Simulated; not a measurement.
Te2Mo: from supercell energies to defect levels (C interstitial)

Computed with an electronic-structure code, DFT PBE+D3(BJ), scalar-relativistic, plane waves, PAW. Settings: 420 eV cutoff, 3×3×2 k-mesh, shifted by half a step, Gaussian smearing of 0.01 eV, collinear spin in charge +1, +3 alone.

Host crystal, relaxed:

```
Te Mo
1.0
     3.49697    0.00000    0.00000
    -1.74849    3.02847    0.00000
     0.00000    0.00000   13.70216
Te Mo
4 2
Direct
  0.33333 0.66667 0.11737
  0.66667 0.33333 0.61742
  0.66667 0.33333 0.88263
  0.33333 0.66667 0.38258
  0.33333 0.66667 0.75002
  0.66667 0.33333 0.24998
```

The C interstitial was set at (0.000, 0.000, 0.500) of the host cell, in a supercell of 24 sites (580 Å³), relaxed at fixed cell in each charge q, from a start with the atoms near it displaced at random. In charges +3, +2, +1, 0 some atom moved by up to 0.6 Å, so the relaxed defect can differ in kind from the start: near the site, 6 Te at 2.58 Å became 1 Te at 2.21 Å, 2 Te at 2.28 Å, 2 Te at 2.91 Å, 1 Te at 2.98 Å (charge +3); 1 Te at 2.21 Å, 2 Te at 2.28 Å, 2 Te at 2.90 Å, 1 Te at 2.94 Å (charge +2); 1 Te at 2.19 Å, 1 Te at 2.28 Å, 1 Te at 2.29 Å, 2 Te at 2.92 Å, 1 Te at 2.95 Å (charge +1); 1 Te at 2.17 Å, 1 Te at 2.30 Å, 1 Te at 2.32 Å, 1 Te at 2.89 Å, 1 Te at 2.90 Å, 1 Te at 2.96 Å (charge 0). The host's Kohn–Sham gap is 0.60 eV and its static dielectric constant 19.4 (mean). For each charge: the supercell's free energy over the neutral one with q electrons exchanged at the valence band top, F(q) − F(0) + qE_v; the image-charge term; and the term that aligns the potential far from the defect with the host's.

Spin-orbit coupling is left out, which matters for the bands and energies of heavy elements.

```csv
q,F(q) − F(0) + qE_v (eV),image charge (eV),alignment (eV)
+3,-0.989,0.604,-0.291
+2,-0.979,0.269,0.051
+1,-0.626,0.067,0.131
0,0.000,0.000,0.000
```

Add the terms and find the levels between neighbouring charges, ε(q/q′) = [A(q′) − A(q)]/(q − q′), with and without the two corrections.

A(q): -0.676 eV for +3, -0.660 eV for +2, -0.428 eV for +1, 0.000 eV for 0.
```
  level corrected (eV over E_v) uncorrected (eV)
(+3/+2)                     0.02              0.01
(+2/+1)                     0.23              0.35
 (+1/0)                     0.43              0.63
```

As a check, a point charge in a simple cubic cell of this volume has q²αe²/(2εL) = 0.126 q² eV (e² = 14.40 eV Å, α = 2.837, L = 8.34 Å); the shape of the real cell and the anisotropy of ε can change it somewhat. The term grows as q², so it pushes donor levels down and acceptor levels up. The program doubts the alignment for q = +3, +2, +1, so levels beside it are uncertain by about that term.

Which of these charges is lowest with the Fermi level at the valence band top, at mid-gap and at the conduction band bottom?

The line A(q) + qE_F that lies lowest gives the charge: +3 at E_F = 0.00 eV, +1 at E_F = 0.30 eV, 0 at E_F = 0.60 eV. In charge +3, +1, 0 the cell has partly filled levels, from a carrier spread over the host's bands, a defect level that the small cell broadens into a band, or a degenerate defect level, so the levels beside it are doubtful. Without the alignment that the program doubts, the level (+3/+2) would lie at -0.33 eV, outside the gap, so these runs don't decide whether the defect changes charge there. Charges beyond those computed could lie lower near the band edges.

The neutral defect forms at 5.54 eV with atoms taken from and returned to the elements. What are the formation energies at those three Fermi levels, and what share of sites would hold the defect at 1200 K with E_F at mid-gap, if the host still stood at that temperature?

E_f = E_f(0) + A(q) + qE_F = 4.87, 5.41, 5.54 eV. In the dilute limit the share is exp(−E_f/k_BT) = exp(−5.414/0.1034) = 1.8×10⁻²³, leaving out degeneracy and vibrational entropy. This is the C-rich limit; a poorer supply of C, or a competing compound of it, raises E_f. The small cell and the narrow Kohn–Sham gap leave errors of tenths of an eV or more, which change the share by orders of magnitude.

Wall time of the runs, where recorded: PBE+D3(BJ) single point (24 atoms), 3.8 s on 4 threads of Intel Xeon 6975P-C (Granite Rapids); PBE+D3(BJ) relaxation (4 runs, 25 atoms), 5.8 to 20 min each on 4 threads of Arm Neoverse V2. Launch command: `dft run input.yaml --threads 4 --pin off --max-ram 10240MiB --backend cpu --events-out ev --progress --plain --runs-dir out`. This isn't a like-for-like benchmark. The machines were shared, so the times are rough. The program was a development build.
